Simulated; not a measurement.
Runs of the program on TiAs. Symmetry: P6_3/mmc, No. 194, hexagonal system. The conventional cell has a = 3.680 Å, b = 3.680 Å, c = 6.024 Å, α = 90.00°, β = 90.00°, γ = 120.00°. As (site symmetry -6m2) has 6 Ti at 2.60 Å as nearest neighbours. Around Ti (site symmetry -3m) lie 6 As at 2.60 Å. The cell is a database's computed one.

```csv
task,level,cell,cutoff (eV),smearing,gap on the mesh (eV),pressure (GPa)
relaxation of cell and atoms,PBEsol+D3(BJ),relaxed,-,gaussian 0.01 eV,-,0.0
band structure,PBEsol+D3(BJ),as given,244,fermi-dirac 0.02 eV,-,(a)
single point,PBEsol,as given,244,gaussian 0.02 eV,none,-3.6
single point,PBE,as given,244,gaussian 0.05 eV,none,1.1
```

Alike in all rows: potentials or basis all-electron LAPW, scalar-relativistic; no spin polarisation; k mesh 8 × 8 × 5; basis error allowed 0.002 eV/atom.

**Question.** Fill in the values left out.

**Answer.** (a) -8.3.

Caveats: pairwise dispersion overbinds metals, which lowers pressure and volume (some runs).

A k mesh can miss the band edges, and the runs leave out spin-orbit coupling on As.

A gap of «none» marks a metal or a gap under the smearing width.

Wall-clock times with 4 atoms in the input: PBEsol single point, 11 s; PBE single point, 11 s; PBEsol+D3(BJ) band structure, 17 s; PBEsol+D3(BJ) cell relaxation, 47 s. They ran on 2 threads of Arm Neoverse V2. Each time covers all that its run computed. The hosts were shared with other jobs. The program was a development build.
